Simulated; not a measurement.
# ZrB12: a trial structure relaxed, part 2 of 2

Aim: relax ZrB12 from this start, structure reported for this formula (Fm-3m, No. 225), and see where it ends.

DFT r2SCAN, scalar-relativistic, plane waves, PAW.

### Step 4. Changed: ecutwfc 14.7 Ry, hubbard.sites [{species: Zr, l: d, u_eff: 6.0}], hubbard.double_counting fll

The input, input.yaml:

```yaml
crystal:
  lattice:
    - [0.0, 3.6962414079, 3.6962414079]
    - [3.6962414079, 0.0, 3.6962414079]
    - [3.6962414079, 3.6962414079, 0.0]
  atoms:
    - { symbol: Zr, position: [0.0, 0.0, 0.0] }
    - { symbol: B, position: [0.8392464116, 0.5, 0.5] }
    - { symbol: B, position: [0.8392464116, 0.5, 0.1607535884] }
    - { symbol: B, position: [0.5, 0.8392464116, 0.1607535884] }
    - { symbol: B, position: [0.5, 0.8392464116, 0.5] }
    - { symbol: B, position: [0.1607535884, 0.5, 0.5] }
    - { symbol: B, position: [0.5, 0.1607535884, 0.5] }
    - { symbol: B, position: [0.5, 0.1607535884, 0.8392464116] }
    - { symbol: B, position: [0.1607535884, 0.5, 0.8392464116] }
    - { symbol: B, position: [0.1607535884, 0.8392464116, 0.5] }
    - { symbol: B, position: [0.5, 0.5, 0.8392464116] }
    - { symbol: B, position: [0.5, 0.5, 0.1607535884] }
    - { symbol: B, position: [0.8392464116, 0.1607535884, 0.5] }
basis:
  ecutwfc: "14.7 Ry"
kpoints:
  mp_grid: { grid: [10, 10, 10] }
hamiltonian:
  xc: r2scan
  hubbard: { sites: [{ species: Zr, l: d, u_eff: 6.0 }], double_counting: fll }
scf:
  occupations: { method: gaussian, width: 0.1 }
output:
  forces: true
  eigenvalues: true
  stress: true
```

Command:

```sh
dft run input.yaml --threads 1 --pin off --max-ram 2560MiB --backend cpu --events-out ev --progress --plain --runs-dir out
```

The log of the run (excerpt; [...] marks lines left out):

```text
Warning: basis.ecutwfc = 200.00368890801178 eV is below the records' recommended 500 eV, and the density's cutoff is lower with it unless basis.ecutrho_ratio is high enough to keep the records' density cutoff: compare with a run at a higher cutoff
Warning: RAYON_NUM_THREADS=1 ignored (pool sized by the plan → 1); use --threads N
Zr: projections on atomic orbitals take those of the free atom [Ar 3d10] 4s2 4p6 4d2 5s2, of charge +0.00 (hamiltonian.pseudopotentials.projection_atoms); the dataset's partial waves leave at most 4.4e-6 of an orbital's norm unspanned inside its sphere
B: projections on atomic orbitals take those of the free atom [He] 2s2 2p1, of charge +0.00 (hamiltonian.pseudopotentials.projection_atoms); the dataset's partial waves leave at most 3.0e-9 of an orbital's norm unspanned inside its sphere
[...]
Pseudopotentials: kind: paw
Pseudopotential: Zr, paw, valence charge 12, recommended cutoff 500 eV (meta_gga), Zr.paw
Pseudopotential: B, paw, valence charge 3, recommended cutoff 500 eV (meta_gga), B.paw
[...]
SCF iter   8: F=-6064.432796 eV  HF=-6064.432796 eV  |F-HF|=2.51e-9  |Δ(HF+E_count)|=   6.97e-8  Δρ=2.05e-6  dr2=5.99e-9  dr2_τ=2.65e-10  ethr=2.08e-10  ⟨swp⟩=11.5  Hψ=9023  notcnv=0
[...]
SCF converged after 8 iterations
Free energy (F): -6064.432796 eV
[...]
E sigma→0 (E₀):  -6064.428664 eV
Entropy (-TS):   -0.008264 eV (-0.636 meV/atom)
Fermi energy:    12.105498 eV
[...]
--- Forces (eV/Å), atoms counted from 1 ---
  atom   1  Zr    -0.00000000    -0.00000000    -0.00000000
  atom   2  B      0.00000000    -0.00441076    -0.00441076
  atom   3  B      0.00441076     0.00000000    -0.00441076
  atom   4  B     -0.00000000     0.00441076    -0.00441076
  atom   5  B     -0.00441076    -0.00000000    -0.00441076
  atom   6  B     -0.00000000     0.00441076     0.00441076
  atom   7  B      0.00441076     0.00000000     0.00441076
  atom   8  B      0.00000000    -0.00441076     0.00441076
[...]
--- Stress (GPa, compression-positive) ---
       14.712845       0.000000      -0.000000
        0.000000      14.712845       0.000000
       -0.000000       0.000000      14.712845
  P = ⅓ Tr σ = 14.7128 GPa (147.128 kbar)
--- Band table (eV; the first three rows and the last of 47) ---
[...]
Occupation matrices written to <dir>
```

Wall time 23 s (1 thread of an x86-64 CPU, shared host); peak memory 0.48 GiB.

| run | ending | energy change | pressure (GPa) | gap (eV) | force (eV/Å) | cycles | time |
| --- | --- | --- | --- | --- | --- | --- | --- |
| step 3 | converged | 0 | 0.0 | 0.00 | 0.00 | - | 2.6 min |
| variant | converged | +938.9 meV/atom (U changed: no physical gain or loss) | 14.7 | 0.00 | 0.01 | 8 | 23 s |

Changing the cutoff and Hubbard U moves the energy by +938.9 meV/atom, and the pressure goes from 0.0 to 14.7 GPa. The U term adds an energy of its own, so the shift says nothing about which run is better. The log warns that the cutoff is under what these potentials recommend, so the shift holds truncation error.

### Step 5. Results

This closing draws on all 2 parts. Changes of volume or cell count from the first structure of part 1.

Formation energies count from the elements, computed with the same settings in runs not shown here.

```
                          quantity                                                                      value
               cell (conventional)  a = 7.392 Å, b = 7.392 Å, c = 7.392 Å, α = 90.00°, β = 90.00°, γ = 90.00°
                       space group                                                            Fm-3m (No. 225)
                            volume                                                               7.77 Å³/atom
                   gap on the mesh                                                               none (metal)
formation energy from the elements                                                             -0.228 eV/atom
```

The space group stayed Fm-3m, and from the first guess the volume went from 7.82 to 7.77 Å³/atom. With -0.23 eV/atom it lies under the elements, which doesn't yet make it stable against other compounds of them.
